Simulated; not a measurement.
**SiO2: energy along a strain**

SiO2, P3_121, a = 4.948 Å, c = 5.440 Å. The program: PBEsol, PAW, 420 eV, Γ-centred 6×6×4 mesh on 9 atoms, Gaussian smearing 0.05 eV; no spin polarisation. Cell vectors (Å): 4.285 -2.474 0.000; 4.285 2.474 0.000; 0.000 0.000 5.440. The cell is strained by x per cent times the pattern (0 1 0 0 0 0) in the order xx yy zz yz xz xy (engineering shears), with fractional coordinates held. y is the free energy over the start, V0 = 12.815 Å³/atom.

| x (%) | y (meV/atom) |
| --- | --- |
| -2.00 | ? |
| -1.50 | 3.09 |
| -1.00 | 1.38 |
| -0.50 | 0.34 |
| 0.00 | 0.00 |
| 0.50 | 0.33 |
| 1.00 | 1.29 |
| 1.50 | 2.87 |
| 1.75 | 3.89 |
| 2.00 | 5.06 |

Q: Fit y = c1 x + c2 x² + c3 x³ to the other rows, get the stiffness along the pattern, and predict the missing energy.

A: Least squares on the rows shown. y = −0.01334 x + 1.326 x² − 0.02724 x³. The clamped-ion stiffness p·C·p = 2 × 13.26 eV × 160.2 / 12.815 Å³ = 332 GPa, which is C22 in these axes; c1 is there for the stress left in the start, which by itself gives a slope of -0.02 meV/atom per %. At x = -2.00 the fit asked for gives 5.55 meV/atom. The run gave 5.52 meV/atom, so the fit is 0.03 meV/atom too high, a small miss on the scale of the series.

Cost: 10 runs of about 4.4 core-minutes in all, on Intel Xeon Processor @ 2.50GHz (Skylake/Cascade Lake) (shared hosts).